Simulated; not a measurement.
# TiAu under changes of volume

One of the cells (17.588 Å³/atom); the others are scaled copies at fixed shape and fractional positions:

```
CELL_PARAMETERS angstrom
2.98648 0.00000 0.00000
-1.49324 2.58636 0.00000
0.00000 0.00000 4.55402
ATOMIC_POSITIONS crystal
Au 0.33333 0.66667 0.50000
Ti 0.00000 0.00000 0.00000
```

Measurements of this composition are mostly on another form, of space group No. 51.

| Item | Value |
| --- | --- |
| Program | unnamed code |
| Functional | PBEsol |
| Potentials or basis | built-in PAW |
| Cutoff | 420 eV (not typed: the program's choice for these potentials) |
| k mesh | 10 × 10 × 6 |
| Occupations | fermi-dirac, width 0.05 eV |
| Spin | no spin polarisation |

```tsv
volume (Å³/atom)	energy over the lowest point (meV/atom)	pressure (GPa)
16.533	0.00	1.0
16.884	1.50	-2.1
17.236	9.40	-4.9
17.588	?	?
17.940	41.45	-9.4
18.291	64.31	-11.3
18.643	91.01	-12.9
```

**Question.** What does the run at 17.588 Å³/atom give?

**Answer.** Energy over the lowest point 22.95 meV/atom; pressure -7.3 GPa.

Worked out: A Birch-Murnaghan fit of order 3 (a polynomial in V^(-2/3)) to the other rows has its minimum at 16.63 Å³/atom with B0 = V·E''(V) = 151 GPa and B' = 5.0 at fixed shape and positions, which overstates the stiffness. It gives 22.95 meV/atom at 17.588 Å³/atom, against the run's 22.95, and -dE/dV = -7.3 GPa, against -7.3.

Energies are extrapolated to zero smearing.

Caveats: the PAW data sets come from PBE, with cores solved anew for the run's functional, which leaves a small shift of forces and pressure.

Time and hardware: 7 timed runs behind this (PBEsol single point; inputs of 2 atoms) took 3.2 to 4.3 s of wall time each (median 3.5 s), on 2 threads of Intel Xeon at 2.5 GHz (Skylake/Cascade Lake). Launch command: `dft run input.yaml --threads 2 --pin off --max-ram 5632MiB --backend cpu --events-out ev --progress --plain --runs-dir out`. The hosts were shared, and the program was a development build.
